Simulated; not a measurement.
**ZrGa$_{3}$: strain and displacement**

```
CELL_PARAMETERS angstrom
-1.98550 1.98550 4.36450
1.98550 -1.98550 4.36450
1.98550 1.98550 -4.36450
ATOMIC_POSITIONS crystal
Zr 0.00000 0.00000 0.00000
Ga 0.50000 0.50000 0.00000
Ga 0.75000 0.25000 0.50000
Ga 0.25000 0.75000 0.50000
```

Atoms are numbered in the order listed.

The cell comes from COD entry 1523054, which wasn't checked; take it as a given geometry. It is an old determination, and later ones may differ.

Spin polarisation is left out, and whether a magnetic state lies lower isn't shown here.

Theory: DFT, LDA, all-electron LAPW, scalar-relativistic.

Settings: a Γ-centred 12×12×12 k mesh, Fermi–Dirac smearing of 0.03 eV, basis error target 1 meV/atom, no spin polarisation.

The unchanged cell is at -5.34 GPa.

In a metal, stresses and small energies carry noise from the k mesh.

x, y and z are the Cartesian axes of the cell as listed; fractional coordinates follow a strain, and an engineering shear is twice the off-diagonal strain component.

(1) One change gave: energy change +5 meV/atom; stress change (xx, yy, zz, yz, xz, xy) 0.18, 0.18, 0.12, 1.59, 1.59, 1.75 GPa, compression positive. Which change was it?
A. equal xy, yz and zx engineering shear strains of +2 %
B. equal xy, yz and zx engineering shear strains of +1 %
C. equal xy, yz and zx engineering shear strains of -2 %
D. equal xy, yz and zx engineering shear strains of -1 %

## Answers

(1) C. For equal xy, yz and zx engineering shear strains of -1 %: energy change +1 meV/atom; stress change (xx, yy, zz, yz, xz, xy) 0.05, 0.05, 0.03, 0.81, 0.81, 0.88 GPa, compression positive. For equal xy, yz and zx engineering shear strains of +1 %: energy change +1 meV/atom; stress change (xx, yy, zz, yz, xz, xy) 0.05, 0.05, 0.02, -0.80, -0.80, -0.88 GPa, compression positive. For equal xy, yz and zx engineering shear strains of +2 %: energy change +5 meV/atom; stress change (xx, yy, zz, yz, xz, xy) 0.20, 0.20, 0.10, -1.62, -1.62, -1.80 GPa, compression positive.

Timing: 5 timed runs behind this (inputs of 4 atoms) needed 3.1 to 4 min of wall time each (median 3.7 min), on one thread of Arm Neoverse V2 or Intel Xeon 6975P-C (Granite Rapids). Launch command: `dft run input.yaml --threads 1 --pin off --max-ram 4096MiB --backend cpu --events-out ev --progress --plain --runs-dir out`. The hosts were shared, so the times are rough. The program was a development build.
